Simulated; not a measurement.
# Field gradients along an isostructural series (P2_1/c)

The numbers come from a DFT calculation (r2SCAN, plane waves and PAW, scalar-relativistic, 500 eV cutoff). The cells come from the COD and the Materials Project (computed, not necessarily observed phases), with the atoms as given or relaxed (PBE, cell held). Spin–orbit coupling is left out, which moves gradients at and beside heavy atoms (Hf) by some per cent and at some sites by far more. All compounds take space group P2_1/c with the same Wyckoff sites and nearly the same cell shape, and differ in the element M (Ti, Hf, Zr). Sites are named by their Wyckoff letter. V_zz in 10²¹ V/m².

| M | compound | source | cell edges (Å) | first shell of M on e | M on e: V_zz (η) |
| --- | --- | --- | --- | --- | --- |
| Ti | TiO2 | MP | 4.813, 4.872, 5.041; β = 99.9° | 7 O at 1.88–2.20 Å | 2.43 (0.36) |
| Hf | HfO2 | COD, relaxed | 5.118, 5.186, 5.284; β = 99.4° | 7 O at 2.04–2.24 Å | 12.84 (0.16) |
| Zr | ZrO2 | MP, relaxed | 5.154, 5.228, 5.330; β = 99.4° | 7 O at 2.05–2.26 Å | ? |

(1) Estimate the values withheld for ZrO2.

Results:

(1) Zr on e: 5.48 (0.08).

Cost: 3 timed runs behind this (inputs of 12 atoms) took 37 to 67 s of wall time each, on 1 to 4 threads of Arm Neoverse V1 or Arm Neoverse V2. Launch command of the longest: `dft run input.yaml --threads 1 --pin off --max-ram 3072MiB --backend cpu --events-out ev --progress --plain --runs-dir out`. The hosts were shared, and the program was a development build.
